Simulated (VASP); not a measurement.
# TiB (F-43m) in VASP: further runs

One crystal, TiB, is run at these levels: PBE; tasks: single point, relaxation of cell and atoms.

All numbers are computed with VASP 6.6.1; they aren't measurements. Logs are shortened: lines on timing, memory, paths and dates and some standing lists are left out, and cuts for length are marked.

## Step 1: The crystal as given

The structure is cubic, space group F-43m (No. 216). Conventional cell: a = 4.960 Å, b = 4.960 Å, c = 4.960 Å, α = 90.00°, β = 90.00°, γ = 90.00°. Ti (site symmetry -43m) has 4 B at 2.15 Å as nearest neighbours. B (site symmetry -43m) is surrounded by 4 Ti at 2.15 Å.

## Step 2: Single point, PBE

INCAR

```
SYSTEM = TiB
ALGO     = Normal         ! electronic algorithm
EDIFF    = 1E-6           ! SCF threshold, eV
ENCUT    = 520            ! plane-wave cutoff, eV
GGA      = PE             ! functional
ISIF     = 2              ! what is computed and relaxed
ISMEAR   = 0              ! smearing method
LASPH    = .TRUE.         ! aspherical terms in the spheres
LCHARG   = .FALSE.        ! write CHGCAR
LREAL    = .FALSE.        ! projectors in reciprocal space
LWAVE    = .FALSE.        ! write WAVECAR
NBANDS   = 14             ! bands
NELM     = 100            ! most SCF steps
PREC     = Accurate       ! precision mode
SIGMA    = 0.1            ! smearing width, eV
```

KPOINTS

```
k-points
0
G
  20 20 20
  0 0 0
```

POSCAR

```
TiB
1.0
    0.0000000000      2.4798362119      2.4798362119
    2.4798362119      0.0000000000      2.4798362119
    2.4798362119      2.4798362119      0.0000000000
Ti B
1 1
Direct
    0.7500000000      0.7500000000      0.7500000000
    0.0000000000      0.0000000000      0.0000000000
```

Potentials or basis: VASP PAW PBE potentials, release 64 (Ti_sv, B).

Started as:

```bash
> cat potpaw_PBE.64/Ti_sv/POTCAR potpaw_PBE.64/B/POTCAR > POTCAR
> mpirun -np 1 vasp_std > vasp.out
```

OUTCAR:

```text
SYSTEM = TiB
   EDIFF = 1E-6
   ENCUT = 520
   GGA = PE
   ISIF = 2
   ISMEAR = 0
   LASPH = .TRUE.
   LREAL = .FALSE.
   NELM = 100
   PREC = Accurate

 ion  position               nearest neighbor table
   1  0.750  0.750  0.750-   2 2.15   2 2.15   2 2.15   2 2.15
   2  0.000  0.000  0.000-   1 2.15   1 2.15   1 2.15   1 2.15

  LATTYP: Found a face centered cubic cell.
 ALAT       =     4.9596724238

  Lattice vectors:

 A1 = (   0.0000000000,   2.4798362119,   2.4798362119)
 A2 = (   2.4798362119,   0.0000000000,   2.4798362119)
 A3 = (   2.4798362119,   2.4798362119,   0.0000000000)

Analysis of symmetry for initial positions (statically):
=====================================================================
 Subroutine PRICEL returns:
 Original cell was already a primitive cell.

 Routine SETGRP: Setting up the symmetry group for a
 face centered cubic supercell.

 Subroutine GETGRP returns: Found 24 space group operations
 (whereof 24 operations were pure point group operations)
 out of a pool of 48 trial point group operations.

The static configuration has the point symmetry T_d .

Analysis of symmetry for dynamics (positions and initial velocities):
=====================================================================
 Subroutine PRICEL returns:
 Original cell was already a primitive cell.

 Routine SETGRP: Setting up the symmetry group for a
 face centered cubic supercell.

 Subroutine GETGRP returns: Found 24 space group operations
 (whereof 24 operations were pure point group operations)
 out of a pool of 48 trial point group operations.

The dynamic configuration has the point symmetry T_d .

 Subroutine INISYM returns: Found 24 space group operations
 (whereof 24 operations are pure point group operations),
 and found     1 'primitive' translations

----------------------------------------------------------------------------------------

                                     Primitive cell

  volume of cell :      30.4999

  direct lattice vectors                    reciprocal lattice vectors
     0.000000000  2.479836212  2.479836212    -0.201626219  0.201626219  0.201626219
     2.479836212  0.000000000  2.479836212     0.201626219 -0.201626219  0.201626219
     2.479836212  2.479836212  0.000000000     0.201626219  0.201626219 -0.201626219

  length of vectors
     3.507018003  3.507018003  3.507018003     0.349226856  0.349226856  0.349226856

  position of ions in fractional coordinates (direct lattice)
     0.750000000  0.750000000  0.750000000
     0.000000000  0.000000000  0.000000000

  ion indices of the primitive-cell ions
   primitive index   ion index
                 1           1
                 2           2

----------------------------------------------------------------------------------------

 KPOINTS: k-points

Automatic generation of k-mesh.
 Grid dimensions read from file:
 generate k-points for:   20   20   20

 Generating k-lattice:

  Cartesian coordinates                     Fractional coordinates (reciprocal lattice)
    -0.010081311  0.010081311  0.010081311     0.050000000  0.000000000  0.000000000
     0.010081311 -0.010081311  0.010081311     0.000000000  0.050000000  0.000000000
     0.010081311  0.010081311 -0.010081311     0.000000000  0.000000000  0.050000000

  Length of vectors
     0.017461343  0.017461343  0.017461343

  Shift w.r.t. Gamma in fractional coordinates (k-lattice)
     0.000000000  0.000000000  0.000000000

 Subroutine IBZKPT returns following result:
 ===========================================

 Found    256 irreducible k-points:

 Following reciprocal coordinates:
            Coordinates               Weight
  0.000000  0.000000  0.000000      1.000000
  0.050000  0.000000  0.000000      8.000000
  0.100000  0.000000  0.000000      8.000000
  0.150000  0.000000  0.000000      8.000000
  0.200000  0.000000  0.000000      8.000000
  0.250000  0.000000  0.000000      8.000000
[... 16 lines left out ...]
 -0.400000  0.050000  0.000000     24.000000
 -0.350000  0.050000  0.000000     24.000000
 [... further k-points ...]
   k-points           NKPTS =    256   k-points in BZ     NKDIM =    256   number of bands    NBANDS=     14
   number of dos      NEDOS =    301   number of ions     NIONS =      2
   total plane-waves  NPLWV =  21952
   dimension x,y,z NGX =    28 NGY =   28 NGZ =   28
   dimension x,y,z NGXF=    56 NGYF=   56 NGZF=   56
   ions per type =               1   1
   NGX,Y,Z   is equivalent  to a cutoff of  13.27, 13.27, 13.27 a.u.
   NGXF,Y,Z  is equivalent  to a cutoff of  26.55, 26.55, 26.55 a.u.
 SYSTEM =  TiB
   PREC   = accura    normal or accurate (medium, high low for compatibility)
   ISTART =      0    job   : 0-new  1-cont  2-samecut
   ICHARG =      2    charge: 1-file 2-atom 10-const
   ISPIN  =      1    spin polarized calculation?
   LNONCOLLINEAR =      F non collinear calculations
   LSORBIT =      F    spin-orbit coupling
   LASPH  =      T    aspherical Exc in radial PAW
   ENCUT  =  520.0 eV  38.22 Ry    6.18 a.u.   6.52  6.52  6.52*2*pi/ulx,y,z
   NELM   =    100;   NELMIN=  2; NELMDL= -5     # of ELM steps
   EDIFF  = 0.1E-05   stopping-criterion for ELM
   LREAL  =      F    real-space projection
   EDIFFG = 0.1E-04   stopping-criterion for IOM
   NSW    =      0    number of steps for IOM
   IBRION =     -1    ionic relax: 0-MD 1-quasi-New 2-CG
   NFREE  =      0    steps in history (QN), initial steepest desc. (CG)
   ISIF   =      2    stress and relaxation
   ISYM   =      2    0-nonsym 1-usesym 2-fastsym
   POTIM  = 0.5000    time-step for ionic-motion
   TEBEG  =    0.0;   TEEND  =   0.0 temperature during run
   PSTRESS=    0.0 pullay stress
   NELECT =      15.0000    total number of electrons
   NUPDOWN=      -1.0000    fix difference up-down
   EMIN   =  10.00;   EMAX   =-10.00  energy-range for DOS
   EFERMI =   0.00;   METHOD = LEGACY
   ISMEAR =     0;   SIGMA  =   0.10  broadening in eV -4-tet -1-fermi 0-gaus
   EFERMI_NEDOS =   21; number of points for ismear=-14 and -15
   IALGO  =     38    algorithm
   IMIX   =      4    mixing-type and parameters
     AMIX     =   0.40;   BMIX     =  1.00
     AMIX_MAG =   1.60;   BMIX_MAG =  1.00
  volume/ion in A,a.u.               =      15.25       102.91
  Fermi-wavevector in a.u.,A,eV,Ry     =   1.292227  2.441956 22.719709  1.669851
  Thomas-Fermi vector in A             =   2.423948
   LORBIT       =      0    0 simple, 1 ext, 2 COOP (PROOUT), +10 PAW based schemes
   GGA     = PE    functional components
   LHFCALC =     F    Hartree Fock is set to
   AEXX    =    0.0000 exact exchange contribution
   IVDW    =     0    specifies the selected vdW correction
   LEPSILON=     F    determine dielectric tensor
   LRPA    =     F    only Hartree local field effects (RPA)
 non-spin polarized calculation
 Gauss-broadening in eV      SIGMA  =   0.10
  energy-cutoff  :      520.00
  volume of cell :       30.50
 maximum number of plane-waves:       869
 NGX is ok and might be reduce to    28
   NGX = 13   NGY = 13   NGZ = 13

 number of electron      15.0000004 magnetization

 Free energy of the ion-electron system (eV)
  ---------------------------------------------------
  ext. energy  EPLUGINS =         0.00000000
  ---------------------------------------------------
  free energy    TOTEN  =       -13.11375989 eV

  energy without entropy =      -13.10504780  energy(sigma->0) =      -13.10940385

 E-fermi :   4.6065     XC(G=0): -10.4317

 val. band max:        4.6061626831   @ k =   0.3500   0.3000   0.0000
 cond. band min:       4.6154448570   @ k =  -0.2500   0.3000   0.1000
 fundamental gap:      0.0092821739
 Fermi energy:         4.6065355412

 k-point     1 :       0.0000    0.0000    0.0000
  band No.  band energies     occupation
      1     -51.5585      2.00000
      2     -27.7715      2.00000
      3     -27.7715      2.00000
      4     -27.7715      2.00000
      5      -3.1154      2.00000
      6       3.6337      2.00000
      7       3.6337      2.00000
      8       3.6337      2.00000
      9       6.7641      0.00000
     10       6.7641      0.00000
     11      12.7211      0.00000
     12      12.9983      0.00000
     13      12.9983      0.00000
     14      12.9983      0.00000

 k-point     2 :       0.0500    0.0000    0.0000
  band No.  band energies     occupation
      1     -51.5582      2.00000
      2     -27.7745      2.00000
      3     -27.7719      2.00000
      4     -27.7719      2.00000
      5      -3.0740      2.00000
      6       3.5994      2.00000
      7       3.6505      2.00000
      8       3.6505      2.00000
      9       6.7520      0.00000
     10       6.7520      0.00000
     11      12.6927      0.00000
     12      12.9672      0.00000
     13      12.9672      0.00000
     14      12.9715      0.00000

 k-point     3 :       0.1000    0.0000    0.0000
  band No.  band energies     occupation
      1     -51.5573      2.00000
      2     -27.7834      2.00000
      3     -27.7733      2.00000
      4     -27.7733      2.00000
      5      -2.9516      2.00000
      6       3.5017      2.00000
      7       3.6985      2.00000
      8       3.6985      2.00000
      9       6.7210      0.00000
     10       6.7210      0.00000
     11      12.3654      0.00000
     12      12.8726      0.00000
     13      12.8726      0.00000
     14      13.1444      0.00000

 k-point     4 :       0.1500    0.0000    0.0000
  band No.  band energies     occupation
      1     -51.5560      2.00000
      2     -27.7972      2.00000
      3     -27.7754      2.00000
      4     -27.7754      2.00000
      5      -2.7532      2.00000
      6       3.3545      2.00000
      7       3.7697      2.00000
      8       3.7697      2.00000
      9       6.6861      0.00000
     10       6.6861      0.00000
     11      11.7889      0.00000
     12      12.7124      0.00000
     13      12.7124      0.00000
     14      13.4921      0.00000

 k-point     5 :       0.2000    0.0000    0.0000
  band No.  band energies     occupation
      1     -51.5543      2.00000
      2     -27.8146      2.00000
      3     -27.7781      2.00000
      4     -27.7781      2.00000
      5      -2.4878      2.00000
      6       3.1760      2.00000
      7       3.8521      2.00000
      8       3.8521      2.00000
      9       6.6681      0.00000
     10       6.6681      0.00000
     11      11.0750      0.00000
[... 276 lines left out ...]
 k-point    22 :      -0.4500    0.0500    0.0000
  band No.  band energies     occupation
      1     -51.5464      2.00000
      2     -27.8933      2.00000
      3     -27.7930      2.00000
      4     -27.7908      2.00000
      5      -0.8595      2.00000
      6       2.3721      2.00000
      7       4.0355      2.00000
      8       4.0933      2.00000
      9       7.0847      0.00000
     10       7.1688      0.00000
     11       7.8405      0.00000
     12      10.8791      0.00000
     13      11.0217      0.00000
     14      14.1273      0.00000

 k-point    23 :      -0.4000    0.0500    0.0000
  band No.  band energies     occupation
      1     -51.5471      2.00000
      2     -27.8865      2.00000
      3     -27.7925      2.00000
      4     -27.7892      2.00000
      5      -1.0388      2.00000
      6       2.4508      2.00000
      7       4.0294      2.00000
      8       4.0878      2.00000
      9       6.9490      0.00000
     10       7.1277      0.00000
     11       8.1252      0.00000
     12      10.9795      0.00000
     13      11.2563      0.00000
     14      14.2159      0.00000

 k-point    24 :      -0.3500    0.0500    0.0000
  band No.  band energies     occupation
      1     -51.5483      2.00000
      2     -27.8746      2.00000
      3     -27.7909      2.00000
      4     -27.7869      2.00000
      5      -1.3266      2.00000
      6       2.5788      2.00000
      7       4.0162      2.00000
      8       4.0706      2.00000
      9       6.7931      0.00000
     10       7.0273      0.00000
     11       8.6211      0.00000
     12      11.1991      0.00000
     13      11.5738      0.00000
     14      14.3620      0.00000

 [... further k-points ...]

------------------------ aborting loop because EDIFF is reached ----------------------------------------

  FORCE on cell =-STRESS in cart. coord.  units (eV):
  Direction    XX          YY          ZZ          XY          YZ          ZX
  --------------------------------------------------------------------------------------
  -------------------------------------------------------------------------------------
  Total        0.0096460      0.0096460      0.0096460     -0.0000000     -0.0000000      0.0000000
  in kB        0.5067111      0.5067111      0.5067111     -0.0000000     -0.0000000      0.0000000
  external PRESSURE =       0.5067111 kB  Pullay stress =       0.0000000 kB

 VOLUME and BASIS-vectors are now :
 -----------------------------------------------------------------------------
  energy-cutoff  :      520.00
  volume of cell :       30.50
      direct lattice vectors                 reciprocal lattice vectors
     0.000000000  2.479836212  2.479836212    -0.201626219  0.201626219  0.201626219
     2.479836212  0.000000000  2.479836212     0.201626219 -0.201626219  0.201626219
     2.479836212  2.479836212  0.000000000     0.201626219  0.201626219 -0.201626219

 POSITION                                       TOTAL-FORCE (eV/Angst)
 -----------------------------------------------------------------------------------
      3.71975      3.71975      3.71975        -0.000000     -0.000000     -0.000000
      0.00000      0.00000      0.00000         0.000000      0.000000      0.000000
 -----------------------------------------------------------------------------------
    total drift:                                0.000001      0.000001      0.000001

  FREE ENERGIE OF THE ION-ELECTRON SYSTEM (eV)
  ---------------------------------------------------
  free  energy   TOTEN  =       -13.1137598861 eV

  energy  without entropy=      -13.1050478042  energy(sigma->0) =      -13.10940385
```

Wall time 67 s (1 thread of AMD EPYC 9R45 (Zen 5), shared host); peak memory 0.21 GiB.

What came out:

| Quantity | Value |
| --- | --- |
| Free energy | -13.1138 eV |
| Pressure | 0.1 GPa |
| Band gap on the k mesh | none (metal or under the smearing width) |

Levels at points of the mesh, in eV from the Fermi level:
```tsv
k point	band 5	band 6	band 7	band 8	band 9	band 10	band 11	band 12
(0.00, 0.00, 0.00)	-7.72	-0.97	-0.97	-0.97	2.16	2.16	8.11	8.39
(0.50, 0.00, 0.00)	-5.45	-2.27	-0.54	-0.54	2.55	2.55	3.21	6.36
(0.50, 0.50, 0.00)	-4.65	-2.77	0.68	0.86	0.86	2.85	3.76	3.76
```

## Step 3: Relaxation of cell and atoms, PBE

INCAR

```
ALGO = Fast
EDIFF = 1E-6
EDIFFG = -0.02
ENCUT = 600
GGA = PE
IBRION = 2
ISIF = 3
ISMEAR = 0
LASPH = True
LCHARG = False
LREAL = False
LWAVE = False
NELM = 100
NSW = 70
PREC = Accurate
SIGMA = 0.1
```

KPOINTS

```
k-points
0
Gamma
  20 20 20
```

POSCAR is that of step 2.

Potentials or basis: VASP PAW PBE potentials, release 64 (Ti_sv, B).

Started as:

```bash
> cat potpaw_PBE.64/Ti_sv/POTCAR potpaw_PBE.64/B/POTCAR > POTCAR
> mpirun -np 1 vasp_std > vasp.out
```

OUTCAR:

```text
EDIFF = 1E-6
   EDIFFG = -0.02
   ENCUT = 600
   GGA = PE
   IBRION = 2
   ISIF = 3
   ISMEAR = 0
   LASPH = True
   LREAL = False
   NELM = 100
   NSW = 70
   PREC = Accurate

 ion  position               nearest neighbor table
   1  0.750  0.750  0.750-   2 2.15   2 2.15   2 2.15   2 2.15
   2  0.000  0.000  0.000-   1 2.15   1 2.15   1 2.15   1 2.15

  LATTYP: Found a face centered cubic cell.
 ALAT       =     4.9596724238

  Lattice vectors:

 A1 = (   0.0000000000,   2.4798362119,   2.4798362119)
 A2 = (   2.4798362119,   0.0000000000,   2.4798362119)
 A3 = (   2.4798362119,   2.4798362119,   0.0000000000)
[... 526 lines left out ...]
  Direction    XX          YY          ZZ          XY          YZ          ZX
  --------------------------------------------------------------------------------------
  -------------------------------------------------------------------------------------
  Total       -0.0044913     -0.0044913     -0.0044913      0.0000000      0.0000000      0.0000000
  in kB       -0.2359284     -0.2359284     -0.2359284      0.0000000      0.0000000      0.0000000
  external PRESSURE =      -0.2359284 kB  Pullay stress =       0.0000000 kB

 VOLUME and BASIS-vectors are now :
 -----------------------------------------------------------------------------
  energy-cutoff  :      600.00
  volume of cell :       30.50
      direct lattice vectors                 reciprocal lattice vectors
     0.000000000  2.479836212  2.479836212    -0.201626219  0.201626219  0.201626219
     2.479836212  0.000000000  2.479836212     0.201626219 -0.201626219  0.201626219
     2.479836212  2.479836212  0.000000000     0.201626219  0.201626219 -0.201626219

 POSITION                                       TOTAL-FORCE (eV/Angst)
 -----------------------------------------------------------------------------------
      3.71975      3.71975      3.71975        -0.000000     -0.000000     -0.000000
      0.00000      0.00000      0.00000         0.000000      0.000000      0.000000
 -----------------------------------------------------------------------------------
    total drift:                                0.000001      0.000001      0.000001

  FREE ENERGIE OF THE ION-ELECTRON SYSTEM (eV)
  ---------------------------------------------------
  free  energy   TOTEN  =       -13.1140977554 eV

  energy  without entropy=      -13.1054166484  energy(sigma->0) =      -13.10975720

 reached required accuracy - stopping structural energy minimisation
```

Wall time 1.9 min (1 thread of AMD EPYC 9R45 (Zen 5), shared host); peak memory 0.22 GiB.

What came out:

| Property | Result |
| --- | --- |
| Free energy | -13.1141 eV |
| Pressure after relaxing | 0.0 GPa |
| Band gap on the k mesh | none (metal or under the smearing width) |

Final structure:
```
Ti B
1.0
     0.00000    2.47984    2.47984
     2.47984    0.00000    2.47984
     2.47984    2.47984    0.00000
Ti B
1 1
Direct
  0.75000 0.75000 0.75000
  0.00000 0.00000 0.00000
```

Caveat: the relaxation stopped at its first step, so nothing moved.

(Continued in part 2 of 2.)
